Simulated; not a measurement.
**WO3 with an O vacancy — gradients around a point defect**

Defect: an O vacancy, cell charge +2, 23 atoms; a supercell of WO3 (space group P6/mmm) built from a computed structure from the Materials Project (it need not be an observed phase), with the ions relaxed around the defect (PBE).

Space group C2/m (No. 12); a = 14.8059, b = 7.6128, c = 7.4029 Å, β = 120.00°.

| site | Wyckoff | site symmetry | x | y | z |
| --- | --- | --- | --- | --- | --- |
| W1 | 4f | -1 | 0.2500 | 0.7500 | 0.5000 |
| W3 | 4g | 2 | 0.0000 | 0.2618 | 0.0000 |
| W5 | 4h | 2 | 0.5000 | 0.2517 | 0.5000 |
| O7 | 8j | 1 | 0.8624 | 0.2127 | 0.7909 |
| O9 | 8j | 1 | 0.8569 | 0.2508 | 0.4289 |
| O13 | 8j | 1 | 0.4640 | 0.2663 | 0.2082 |
| O15 | 2b | 2/m | 0.0000 | 0.5000 | 0.0000 |
| O16 | 2d | 2/m | 0.0000 | 0.5000 | 0.5000 |
| O17 | 2c | 2/m | 0.5000 | 0.5000 | 0.5000 |
| O18 | 4i | m | 0.2369 | 0.5000 | 0.4636 |

One atom of each set is listed; the run and its k-mesh use a cell of 23 atoms with edges of 8.32, 8.32, 7.40 Å.

The vacancy sits at fractional position (0.5000, 0.5000, 0.0000).

Method: Kohn–Sham DFT, PBE, plane waves and PAW, scalar-relativistic, 420 eV cutoff, Γ-centred 4×4×4 k-points, Fermi–Dirac smearing 0.01 eV, cell charge +2.

C_Q = eQV_zz/h, which is 24.18 MHz for Q = 1 b and V_zz = 10²¹ V/m²; η = (V_xx − V_yy)/V_zz.

Moments used: Q(17O) = -25.58 mb. A dash for C_Q marks nuclei without such a moment.

Problem. List the sites by distance from the defect with their parameters.

Solution. The run is not spin-polarised.

```
site  atoms alike  distance (Å)  to the next image (Å)  V_zz (10²¹ V/m²)     η  C_Q (MHz)
  W3            2          1.99                   5.62              70.3  0.31          –
  O7            4          2.45                   6.04              5.13  0.55      -3.17
 O13            4          2.58                   5.89             -3.43  0.97       2.12
 O17            1          3.70                   3.70             -2.67  0.67       1.65
 O15            1          3.81                   3.81              8.01  0.22      -4.96
 O18            2          3.93                   5.15             -3.73  0.38       2.31
  O9            4          4.13                   4.98             -2.67  0.56       1.65
  W5            2          4.16                   4.16              22.1  0.20          –
  W1            2          4.16                   4.16              29.8  0.55          –
 O16            1          5.31                   5.31             -3.46  0.20       2.14
```

In the pure host the sites of O and W aren't cubic and carry a gradient already, which isn't given here, so their values aren't the defect's effect alone.

The defect repeats with the cell of 23 atoms, so it feels its images. O17, O15, W5, W1 and O16 lie about as near to a second image as to the first, so V_zz and η there (zeros too) aren't those beside a lone defect. The shape of the repeated cell lowers the symmetry of the defect's site from mmm to 2/m, so η and the spread among like neighbours partly reflect the cell. A uniform background compensates the cell's charge. Without spin–orbit coupling the gradients at and beside W can be off by some per cent, at some sites by more. Where η is near 1 the sign of V_zz means little.

The run behind this (23 atoms in its input) needed 5.1 min on one thread of Intel Xeon Platinum 8259CL (Skylake/Cascade Lake). Command: `dft run input.yaml --threads 1 --pin off --max-ram 3072MiB --backend cpu --events-out ev --progress --plain --runs-dir out`. The machine was shared, so the time is rough. The program was a development build.
